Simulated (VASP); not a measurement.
Crystal: LaN.

```
La N
1.0
     4.45848    0.00000    0.00000
     0.00000    4.45848    0.00000
     0.00000    0.00000    3.75611
La N
2 2
Direct
  0.00000 0.50000 0.73851
  0.50000 0.00000 0.26149
  0.00000 0.00000 0.00000
  0.50000 0.50000 0.00000
```

The cell comes from a database or a generator and needn't be the stable form of this composition.

```yaml
Program: VASP 6.6.1
Task: single point
Functional: PBEsol
Potentials_or_basis: VASP PAW PBE potentials, release 64 (La, N)
Cutoff: 520 eV
k_mesh: 6 × 6 × 7
Occupations: fermi-dirac, width 0.05 eV
Spin: no spin polarisation
```

On this cell: pressure -4.3 GPa; largest force 0.158 eV/Å; band gap on the k mesh 1.61 eV, indirect (least direct gap 1.88 eV).

The same run follows on a disturbed copy (atoms moved at random, drawn with an rms of 0.05 Å):

```
La N
1.0
     4.45848    0.00000    0.00000
     0.00000    4.45848    0.00000
     0.00000    0.00000    3.75611
La N
2 2
Cartesian
  -0.0111 2.2897 2.7432
  2.1897 0.0048 0.9840
  0.0103 0.0327 0.0333
  2.2048 2.1779 0.0578
```

**Question.** What changes?

**Answer.** The energy moves by +16.3 meV/atom; pressure -4.8 GPa; largest force 0.797 eV/Å; band gap on the k mesh 1.62 eV, indirect (least direct gap 1.86 eV).

Forces on the atoms (eV/Å):
```
La  -0.069 -0.468  0.642
La   0.209  0.195  0.014
N   -0.205 -0.276 -0.300
N    0.065  0.549 -0.356
```

Stress tensor (GPa, compression positive):
```
-5.28  0.12  0.47
 0.12 -4.73  0.58
 0.47  0.58 -4.43
```

Caveats: the PAW data sets were made with another functional, which shifts forces and pressure a little; spin-orbit coupling is left out, which moves the levels of the heavy elements; an odd mesh through Γ misses points on the zone boundary, where band edges often lie.

Run times: of two timed runs behind this (PBEsol single point; inputs of 4 atoms), the shorter needed 89 s of wall time and the longer 3.9 min, on one MPI rank of Intel Xeon Platinum 8488C (Sapphire Rapids). Launch command: `mpirun -np 1 vasp_std > vasp.out`. The hosts were shared with other jobs.
